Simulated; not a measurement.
Crystal: In2Au.

```
Au In
1.0
     0.00000    3.25100    3.25100
     3.25100    0.00000    3.25100
     3.25100    3.25100    0.00000
Au In
1 2
Direct
  0.00000 0.00000 0.00000
  0.75000 0.75000 0.75000
  0.25000 0.25000 0.25000
```

Base run:

| Property | Result |
| --- | --- |
| Program | unnamed code |
| Functional | PBEsol |
| Potentials or basis | all-electron LAPW, scalar-relativistic |
| Cutoff | 259 eV |
| Density cutoff | 1035 eV |
| Basis error allowed | 0.001 eV/atom |
| k mesh | 7 × 7 × 7 |
| Occupations | fermi-dirac, width 0.05 eV |
| Spin | no spin polarisation |

Its results: pressure 1.5 GPa.

Question: The run is repeated on the same cell with these changes: functional from PBEsol to LDA; basis error allowed from 0.001 eV/atom to 0.002 eV/atom. What comes out?

Answer: Pressure -0.8 GPa.

Not every run made on this cell is shown here.

Wall time of the runs with 3 atoms in the input: PBEsol single point, 11 s on 2 threads of Arm Neoverse V2; LDA band structure, 20 s on 2 threads of Arm Neoverse V1. This isn't a like-for-like benchmark. The hosts were shared, so the times are rough. The program was a development build.
